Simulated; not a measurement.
# PbO (Litharge) (P4/nmm): a series of runs, part 2 of 2

## (3) Born charges and dielectric tensor, PBE

Input file input.yaml:

```yaml
crystal:
  lattice:
    - [3.99, 0.0, 0.0]
    - [0.0, 3.99, 0.0]
    - [0.0, 0.0, 5.01]
  atoms:
    - { symbol: Pb, position: [0.5, 0.0, 0.76] }
    - { symbol: Pb, position: [0.0, 0.5, 0.24] }
    - { symbol: O, position: [0.5, 0.5, 0.0] }
    - { symbol: O, position: [0.0, 0.0, 0.0] }
hamiltonian:
  xc: pbe
  pseudopotentials: { kind: paw }
kpoints:
  mp_grid: { grid: [7, 7, 6] }
scf:
  occupations: { method: fixed }
output:
  eigenvalues: true
dielectric:
  method: response
```

Potentials or basis: built-in PAW.

Run with:

```sh
> dft run input.yaml --threads 2 --pin off --max-ram 5632MiB --backend cpu --events-out ev --progress --plain --runs-dir out
```

The log of the run:

```text
Warning: RAYON_NUM_THREADS=2 ignored (pool sized by the plan → 2); use --threads N
Engine: dft, x86_64-unknown-linux-gnu
Pseudopotentials: kind: paw
Pseudopotential: Pb, paw, valence charge 14, recommended cutoff 420 eV (normal), Pb.paw
Pseudopotential: O, paw, valence charge 6, recommended cutoff 420 eV (normal), O.paw
Functional definition: PBE
  parameter kappa = 0.804
  parameter beta = 0.06672455060314922
  exchange = pbe_x(kappa = kappa, mu = beta*pi^2/3)
  correlation = pbe_c(beta = beta)
Crystal: 4 atoms, lattice volume = 79.760 Å³
Basis set: ecut = 420 eV, 1569 PW (Γ), exchange–correlation on 60×60×72 points (8 copies of the dense FFT grid, shifted against one another)
Bands: 24, of which v1, the nominal top of the filled ones, is band 20 counted from 1 (19 counted from 0)
Symmetry: 16 space group operations
k-points: 88 of 294 (irreducible under 2 space group operations, time reversal used)
Non-local potential: Pb, projectors of the file, l = 0: 2, l = 1: 2, l = 2: 2, l = 3: 2
Non-local potential: O, projectors of the file, l = 0: 2, l = 1: 2, l = 2: 1
PAW form: soft (Blöchl's): semilocal exchange-correlation on the pseudo side does not see the compensation charge
PAW one-centre angular grid: Pb, 590 points (default); XC on 64 Gauss nodes
PAW one-centre angular grid: O, 110 points (default); XC on 64 Gauss nodes
Initial density: superposition of atomic densities (neutral atoms: chi_scale 0, normalization atom), corrected by the library's trained network
Initial wavefunctions: pseudopotential atomic-orbital guess
Functional: x = pbe(κ = 0.804, μ = 0.2195149727645171), c = pbe(β = 0.06672455060314922)
SCF iter   1: F=—  HF=-24947.068995 eV  |F-HF|=—  |Δ(HF+E_count)|=         —  Δρ=1.53e-3  dr2=1.46e-3  ethr=1.77e-3  ⟨swp⟩=5.0  Hψ=8008  notcnv=0  defer=165
preconditioner: auto → Resta (q_TF=auto, 2.432 Å⁻¹)  ε∞=4.0  [insulator: Δε(μ)=1.407 eV  Ē_g=15.279 eV  n_scr=18 (ndim 8)  ℏωp=26.3 eV  f_vac=0.036  ε∞_Penn≈4.0]
SCF iter   2: F=—  HF=-24947.070388 eV  |F-HF|=—  |Δ(HF+E_count)|=   1.39e-3  Δρ=7.37e-4  dr2=2.33e-4  ethr=3.65e-6  ⟨swp⟩=2.8  Hψ=4953  notcnv=0  defer=172
SCF iter   3: F=—  HF=-24947.070551 eV  |F-HF|=—  |Δ(HF+E_count)|=   1.63e-4  Δρ=2.35e-4  dr2=3.06e-5  ethr=5.83e-7  ⟨swp⟩=2.0  Hψ=3665  notcnv=0  defer=172
SCF iter   4: F=—  HF=-24947.070567 eV  |F-HF|=—  |Δ(HF+E_count)|=   1.61e-5  Δρ=1.06e-4  dr2=7.28e-6  ethr=7.66e-8  ⟨swp⟩=2.1  Hψ=2953  notcnv=0  defer=169
SCF iter   5: F=—  HF=-24947.070568 eV  |F-HF|=—  |Δ(HF+E_count)|=   4.29e-7  Δρ=2.47e-5  dr2=5.60e-7  ethr=1.82e-8  ⟨swp⟩=2.0  Hψ=2713  notcnv=0  defer=151
SCF iter   6: F=—  HF=-24947.070568 eV  |F-HF|=—  |Δ(HF+E_count)|=   4.73e-7  Δρ=6.37e-6  dr2=4.82e-8  ethr=1.40e-9  ⟨swp⟩=2.2  Hψ=3140  notcnv=0  defer=130
SCF iter   7: F=—  HF=-24947.070568 eV  |F-HF|=—  |Δ(HF+E_count)|=   6.51e-8  Δρ=1.74e-6  dr2=3.38e-9  ethr=1.21e-10  ⟨swp⟩=2.3  Hψ=3612  notcnv=0  defer=130
SCF iter   8: F=—  HF=-24947.070568 eV  |F-HF|=—  |Δ(HF+E_count)|=   4.78e-9  Δρ=4.29e-7  dr2=1.96e-10  ethr=8.46e-12  ⟨swp⟩=2.8  Hψ=3874  notcnv=0  defer=130
SCF iter   9: F=-24947.070568 eV  HF=-24947.070568 eV  |F-HF|=0.00e0  |Δ(HF+E_count)|=  3.67e-10  Δρ=9.01e-8  dr2=7.74e-12  ethr=1.00e-12  ⟨swp⟩=5.4  Hψ=7584  notcnv=0
SCF 1 converged in 9 iterations: F = -24947.070568 eV  dr2 = 7.74e-12
NSCF: frozen V_eff on 6 k-points
DFPT response loops at Γ: preconditioner auto → Resta (q_TF=auto, 2.432 Å⁻¹)  ε∞=6.5 (no band partly filled); β = 1.00, the filter's whole step (`scf.mixing.beta` (0.50) is not read by the response loops at its default; to damp them type it under 1.00, their step now; it binds the ground state too); Broyden in place of MSR1
── the response to a field inside a basis, on 8×8×6 k-points: an SCF that follows is theirs, and a resumed run solves both again ──
Bands: 21, of which v1, the nominal top of the filled ones, is band 20 counted from 1 (19 counted from 0)
k-points: 30 of 384
Initial density: handed on by an earlier stage of this run
Initial wavefunctions: pseudopotential atomic-orbital guess (no wavefunctions were taken with the density)
Eigensolver: Dense (30 Hₖ)
SCF iter   1: F=—  HF=-24947.059427 eV  |F-HF|=—  |Δ(HF+E_count)|=         —  Δρ=3.11e-4  dr2=1.65e-5  ethr=1.00e-1
preconditioner: auto → Resta (q_TF=auto, 2.432 Å⁻¹)  ε∞=4.6  [insulator: Δε(μ)=1.476 eV  Ē_g=13.871 eV  n_scr=18 (ndim 8)  ℏωp=26.3 eV  f_vac=0.036  ε∞_Penn≈4.6]
SCF iter   2: F=—  HF=-24947.059429 eV  |F-HF|=—  |Δ(HF+E_count)|=   2.12e-6  Δρ=1.36e-4  dr2=7.44e-6  ethr=4.13e-8
SCF iter   3: F=—  HF=-24947.059429 eV  |F-HF|=—  |Δ(HF+E_count)|=   8.56e-7  Δρ=7.33e-5  dr2=8.06e-7  ethr=1.86e-8
SCF iter   4: F=-24947.059430 eV  HF=-24947.059430 eV  |F-HF|=7.70e-9  |Δ(HF+E_count)|=   4.09e-7  Δρ=3.75e-6  dr2=6.62e-9  ethr=2.02e-9
SCF 1 converged in 4 iterations: F = -24947.059430 eV  dr2 = 6.62e-9
DFPT response loops at Γ: preconditioner auto → Resta (q_TF=auto, 2.432 Å⁻¹)  ε∞=6.4 (no band partly filled); β = 1.00, the filter's whole step (`scf.mixing.beta` (0.50) is not read by the response loops at its default; to damp them type it under 1.00, their step now; it binds the ground state too); Broyden in place of MSR1
SCF converged after 9 iterations
Free energy (F): -24947.070568 eV
Harris-Foulkes:  -24947.070568 eV  (|F-HF|=0.00e0)
Internal energy: -24947.070568 eV  (E = F + TS)
E sigma→0 (E₀):  -24947.070568 eV
Fermi energy:    8.472306 eV
--- Per-component energies (eV) ---
  E_band       = -104.778416
  E_kinetic    = 927.714194
  E_local      = -3095.302292  (includes V_loc(G=0)·N_el)
  E_nonlocal   = 798.279156
  E_hartree    = 1230.185327
  E_xc         = -588.565481
  E_vxc        = -452.565807  (∫ρ·V_xc dr)
  E_paw        = -21129.016335  (= ΣΔE_a)
  E_vpaw       = -743.279142  (= ΣTr[D̂ρ^β])
  E_aug_tail   = 0.004830  (compensation charges beyond the density's cutoff)
  E_ewald      = -3090.369968
  E_smearing   = -0.000000  (= −TS)
  E_closure    = 0.000000  (closes the sum)
  Σ components = -24947.070568   (vs F -24947.070568, Δ=0.00e0)
--- Band table (eV; the first three rows and the last of 88) ---
  k-point 0: bands = ["-9.7830", "-9.2824", "-7.5418", "-7.5418", "-7.4830", "-7.4697", "-7.3976", "-7.3226", "-7.3208", "-7.3208", "-7.3005", "-5.9868", "1.3600", "1.7320", "4.3136", "4.3136", "6.8215", "6.9042", "6.9042", "8.4723", "10.9004", "14.0130", "14.0130", "14.0870"]
  k-point 1: bands = ["-9.7767", "-9.2781", "-7.5307", "-7.5307", "-7.4787", "-7.4719", "-7.3917", "-7.3342", "-7.3342", "-7.3268", "-7.3065", "-5.9830", "0.6421", "2.6215", "4.3537", "4.3537", "6.8108", "6.8981", "6.8981", "8.3217", "10.7087", "13.3635", "13.3635", "13.8472"]
  k-point 2: bands = ["-9.7640", "-9.2693", "-7.5021", "-7.5021", "-7.4965", "-7.4464", "-7.3765", "-7.3672", "-7.3672", "-7.3383", "-7.3218", "-5.9754", "0.0624", "3.6269", "4.4373", "4.4373", "6.7903", "6.8838", "6.8838", "7.8640", "10.5332", "12.6707", "12.6707", "13.0913"]
  k-point 87: bands = ["-9.4547", "-9.4329", "-7.4514", "-7.4492", "-7.3837", "-7.3656", "-7.3324", "-7.3239", "-7.3153", "-7.3147", "-6.6111", "-6.5168", "0.3992", "0.5041", "4.8301", "5.0714", "6.5456", "6.8152", "7.2521", "7.4897", "10.2371", "10.2596", "13.6977", "13.9643"]
--- Dielectric response (ions clamped): 3 representative field directions + reference, inside a basis on a mesh of 384 k-points (Σ response iterations 18) ---
  ε∞ (high-frequency dielectric tensor):
        6.866815     0.000000     0.000000
        0.000000     6.866815     0.000000
        0.000000     0.000000     6.265739
  Born effective charges Z* (e; rows j = field, columns β = displacement):
    site 0:
         3.15601    0.00000   -0.00000
        -0.00000    3.15601   -0.00000
        -0.00000    0.00000    2.32797
    site 1:
         3.15601    0.00000    0.00000
        -0.00000    3.15601    0.00000
         0.00000    0.00000    2.32797
    site 2:
        -3.15601    0.00000    0.00000
         0.00000   -3.15601    0.00000
        -0.00000   -0.00000   -2.32797
    site 3:
        -3.15601    0.00000    0.00000
         0.00000   -3.15601   -0.00000
        -0.00000    0.00000   -2.32797
  Z* charge neutrality: 3.158e-3 e pre-enforcement
  solved inside a basis spanned on kpoints, on 8×8×6 k-points, its susceptibility summed on 12×12×10: ε∞ is read to err by 2.1e-2, Z* by 1.7e-2 e (field_mesh: kpoints solves on kpoints); Z* is corrected for what the basis lacks
```

Run time: 2.2 min. Hardware: 2 threads of Intel Xeon at 2.50GHz (Skylake/Cascade Lake), shared host; peak memory 0.98 GiB.

What came out:

- Free energy: -24947.0706 eV
- Band gap on the k mesh: 1.41 eV, indirect (least direct gap 2.39 eV)
- Electronic dielectric tensor (diagonal): 6.87, 6.87, 6.27
- Born charges (mean of the diagonal): Pb +2.88; O -2.88 e

Levels at points of the mesh, in eV from the valence-band top:
```
            k point  band 17  band 18  band 19  band 20  band 21  band 22  band 23  band 24
 (0.00, 0.00, 0.00)    -1.65    -1.57    -1.57     0.00     2.43     5.54     5.54     5.61
(0.00, 0.00, -0.50)    -1.69    -1.60    -1.60    -0.94     2.06     3.94     3.94     4.23
```

Electronic dielectric tensor:
```
6.87 0.00 0.00
0.00 6.87 0.00
0.00 0.00 6.27
```

Born effective charge tensors (e):
atom 1, Pb
```
3.16 0.00 0.00
0.00 3.16 0.00
0.00 0.00 2.33
```
atom 2, Pb
```
3.16 0.00 0.00
0.00 3.16 0.00
0.00 0.00 2.33
```
atom 3, O
```
-3.16  0.00  0.00
 0.00 -3.16  0.00
 0.00  0.00 -2.33
```
atom 4, O
```
-3.16  0.00  0.00
 0.00 -3.16  0.00
 0.00  0.00 -2.33
```

Caveat: odd divisions of the mesh miss points on the zone boundary, where band edges often lie, so the gap on the mesh can be too wide; spin-orbit coupling is left out, which as a rule narrows the gap of such compounds by several tenths of an eV. A k mesh can miss the band edges.

## (4) Phonons, PBEsol

Changes to input.yaml since step 3:

```diff
@@ -11,11 +11,11 @@
 hamiltonian:
-  xc: pbe
+  xc: pbesol
   pseudopotentials: { kind: paw }
 kpoints:
-  mp_grid: { grid: [7, 7, 6] }
+  mp_grid: { grid: [5, 5, 5] }
 scf:
   occupations: { method: fixed }
-output:
-  eigenvalues: true
-dielectric:
-  method: response
+phonons:
+  method: dfpt
+  dielectric: true
+  rigid_motions: translations
```

Potentials or basis: built-in PAW.

Run with:

```sh
> dft run input.yaml --threads 2 --pin off --max-ram 5632MiB --backend cpu --events-out ev --progress --plain --runs-dir out
```

The log of the run:

```text
Warning: RAYON_NUM_THREADS=2 ignored (pool sized by the plan → 2); use --threads N
Engine: dft, x86_64-unknown-linux-gnu
Pseudopotentials: kind: paw
Pseudopotential: Pb, paw, valence charge 14, recommended cutoff 420 eV (normal), Pb.paw
Pseudopotential: O, paw, valence charge 6, recommended cutoff 420 eV (normal), O.paw
Functional definition: PBEsol
  exchange = pbesol_x
  correlation = pbesol_c
Crystal: 4 atoms, lattice volume = 79.760 Å³
Basis set: ecut = 420 eV, 1569 PW (Γ), exchange–correlation on 60×60×72 points (8 copies of the dense FFT grid, shifted against one another)
Bands: 24, of which v1, the nominal top of the filled ones, is band 20 counted from 1 (19 counted from 0)
Symmetry: 16 space group operations
k-points: 39 of 125 (irreducible under 2 space group operations, time reversal used)
Non-local potential: Pb, projectors of the file, l = 0: 2, l = 1: 2, l = 2: 2, l = 3: 2
Non-local potential: O, projectors of the file, l = 0: 2, l = 1: 2, l = 2: 1
PAW form: soft (Blöchl's): semilocal exchange-correlation on the pseudo side does not see the compensation charge
PAW frozen core: Pb, regenerated for the run's functional, and the local potential with it (the file was generated under x = pbe(κ = 0.804, μ = 0.2195149727645171), c = pbe(β = 0.06672455060314922))
PAW frozen core: O, regenerated for the run's functional, and the local potential with it (the file was generated under x = pbe(κ = 0.804, μ = 0.2195149727645171), c = pbe(β = 0.06672455060314922))
PAW one-centre angular grid: Pb, 590 points (default); XC on 64 Gauss nodes
PAW one-centre angular grid: O, 110 points (default); XC on 64 Gauss nodes
Initial density: superposition of atomic densities (neutral atoms: chi_scale 0, normalization atom), corrected by the library's trained network
Initial wavefunctions: pseudopotential atomic-orbital guess
[... 103 lines left out ...]
      ω (cm⁻¹)  modes    IR ((D/Å)²/amu)
         80.71      2             0.0000
        144.61      1             0.0000
        243.04      1            30.8671
        331.46      1             0.0000
        379.17      1            16.8371
        401.23      2             0.0000
        420.71      1            30.8671
  optical modes at Γ + LO–TO along q̂ = [0.0000, 1.0000, 0.0000]:
      ω (cm⁻¹)  modes    IR ((D/Å)²/amu)
         80.71      2             0.0000
        144.61      1             0.0000
        243.04      1            30.8671
        331.46      1             0.0000
        379.17      1            16.8371
        401.23      2             0.0000
        420.71      1            30.8671
  optical modes at Γ + LO–TO along q̂ = [0.0000, 0.0000, 1.0000]:
      ω (cm⁻¹)  modes    IR ((D/Å)²/amu)
         80.71      2             0.0000
        144.61      1             0.0000
        243.04      2            61.7341
        331.46      1             0.0000
        401.23      2             0.0000
        462.81      1            16.8371
```

Wall time 2.3 min (2 threads of Intel Xeon at 2.50GHz (Skylake/Cascade Lake), shared host); peak memory 0.7 GiB.

Results:

```yaml
Free_energy: -24630.9017 eV
Band_gap_on_the_k_mesh: 1.57 eV, indirect (least direct gap 2.31 eV)
Electronic_dielectric_tensor_diagonal: 7.00, 7.00, 6.39
Born_charges_mean_of_the_diagonal: Pb +2.88; O -2.88 e
Highest_phonon_frequency_at_Γ_LO-TO_splitting_left_out: 401 cm⁻¹
Static_dielectric_tensor_diagonal: 20.97, 20.97, 9.52
```

Phonon frequencies in cm⁻¹ (negative: imaginary):
```tsv
q point	frequencies
(0.000, 0.000, 0.000)	0 0 0 81 81 145 243 243 331 379 401 401
```

Electronic dielectric tensor:
```
7.00 0.00 0.00
0.00 7.00 0.00
0.00 0.00 6.39
```

Born effective charge tensors (e):
atom 1, Pb
```
3.15 0.00 0.00
0.00 3.15 0.00
0.00 0.00 2.33
```
atom 2, Pb
```
3.15 0.00 0.00
0.00 3.15 0.00
0.00 0.00 2.33
```
atom 3, O
```
-3.15  0.00  0.00
 0.00 -3.15  0.00
 0.00  0.00 -2.33
```
atom 4, O
```
-3.15  0.00  0.00
 0.00 -3.15  0.00
 0.00  0.00 -2.33
```

Static dielectric tensor, electrons and zone-centre modes:
```
20.97  0.00  0.00
 0.00 20.97  0.00
 0.00  0.00  9.52
```

Caveat: odd divisions of the mesh miss points on the zone boundary, where band edges often lie, so the gap on the mesh can be too wide; spin-orbit coupling is left out, which as a rule narrows the gap of such compounds by several tenths of an eV; the PAW data sets come from PBE, with cores solved anew for the run's functional, which leaves a small shift of forces and pressure.

## (5) Band structure, PBE, spin-orbit coupling, no magnetisation

Input file input.yaml:

```yaml
crystal:
  lattice:
    - [3.99, 0.0, 0.0]
    - [0.0, 3.99, 0.0]
    - [0.0, 0.0, 5.01]
  atoms:
    - { symbol: Pb, position: [0.5, 0.0, 0.76] }
    - { symbol: Pb, position: [0.0, 0.5, 0.24] }
    - { symbol: O, position: [0.5, 0.5, 0.0] }
    - { symbol: O, position: [0.0, 0.0, 0.0] }
hamiltonian:
  xc: pbe
  pseudopotentials: { kind: paw_fr }
magnetization:
  noncollinear: true
  spin_orbit: true
kpoints:
  mp_grid: { grid: [5, 5, 5] }
  band_path:
    path:
      - [[0.0, 0.0, 0.0], [0.0, 0.5, 0.0], [0.5, 0.5, 0.0], [0.0, 0.0, 0.0], [0.0, 0.0, 0.5], [0.0, 0.5, 0.5], [0.5, 0.5, 0.5], [0.0, 0.0, 0.5]]
      - [[0.0, 0.5, 0.0], [0.0, 0.5, 0.5]]
      - [[0.5, 0.5, 0.0], [0.5, 0.5, 0.5]]
    npoints: 14
scf:
  occupations: { method: fermi_dirac, width: 0.05 }
  n_extra_bands: 10
output:
  forces: true
  stress: true
  eigenvalues: true
  fatbands: true
```

Run with:

```sh
> dft run input.yaml --threads 2 --pin off --max-ram 5632MiB --backend cpu --events-out ev --progress --plain --runs-dir out
```

Run time: 93 s. Hardware: 2 threads of Intel Xeon at 2.50GHz (Skylake/Cascade Lake), shared host; peak memory 0.76 GiB.

The run converged. Its results:

- Free energy: -25024.0217 eV
- Pressure: 2.8 GPa
- Largest force: 0.026 eV/Å
- Band gap along the path: 1.11 eV, indirect (least direct gap 2.14 eV)

Forces in eV/Å, atoms in the order of the input:
```
Pb   0.000  0.000 -0.026
Pb   0.000  0.000  0.026
O    0.000  0.000  0.000
O    0.000  0.000  0.000
```

Stress tensor (GPa, compression positive):
```
3.01 0.00 0.00
0.00 3.01 0.00
0.00 0.00 2.31
```

Levels at the corners of the path, in eV from the valence-band top:
| point | band 38 | band 39 | band 40 | band 41 | band 42 | band 43 |
| --- | --- | --- | --- | --- | --- | --- |
| Γ | -1.56 | 0.00 | 0.00 | 2.24 | 2.24 | 4.41 |
| X | -1.67 | -1.67 | -1.67 | 3.27 | 3.27 | 3.27 |
| M | -1.03 | -1.03 | -1.03 | 1.11 | 1.11 | 1.11 |
| Γ | -1.56 | 0.00 | 0.00 | 2.24 | 2.24 | 4.41 |
| Z | -1.58 | -0.98 | -0.98 | 1.83 | 1.83 | 3.54 |
| R | -1.02 | -1.02 | -1.02 | 2.97 | 2.97 | 2.97 |
| A | -1.03 | -1.03 | -1.03 | 3.24 | 3.24 | 3.24 |
| Z | -1.58 | -0.98 | -0.98 | 1.83 | 1.83 | 3.54 |
| X | -1.67 | -1.67 | -1.67 | 3.27 | 3.27 | 3.27 |
| R | -1.02 | -1.02 | -1.02 | 2.97 | 2.97 | 2.97 |
| M | -1.03 | -1.03 | -1.03 | 1.11 | 1.11 | 1.11 |
| A | -1.03 | -1.03 | -1.03 | 3.24 | 3.24 | 3.24 |

Caveat: the pressure holds a Pulay correction of +0.3 GPa for the finite cutoff.

## (6) Overview

| task | level | spin | k mesh | smearing | atoms under strain | points for each segment of the path | gap on the mesh (eV) | pressure (GPa) | largest force (eV/Å) |
| --- | --- | --- | --- | --- | --- | --- | --- | --- | --- |
| elastic constants | PBEsol | off | 5 × 5 × 5 | fixed | clamped | - | 1.57 | -0.9 | 0.33 |
| Born charges and dielectric tensor | PBE | off | 7 × 7 × 6 | fixed | - | - | 1.41 | - | - |
| phonons | PBEsol | off | 5 × 5 × 5 | fixed | - | - | 1.57 | - | - |
| band structure | PBE | SOC, no magnetisation | 5 × 5 × 5 | fermi-dirac 0.05 eV | - | 14 | - | 2.8 | 0.03 |

Alike in all rows: potentials or basis built-in PAW; cell as given; cutoff (eV) 420.

On the cell as given the gap runs from 1.41 eV (PBE) to 1.57 eV (PBEsol); the meshes differ, which moves gaps too.

Caveats: odd divisions of the mesh miss points on the zone boundary, where band edges often lie, so the gap on the mesh can be too wide (some runs); spin-orbit coupling is left out, which as a rule narrows the gap of such compounds by several tenths of an eV (some runs); the PAW data sets come from PBE, with cores solved anew for the run's functional, which leaves a small shift of forces and pressure (some runs).

Absolute energies hang on the potentials; compare differences alone.
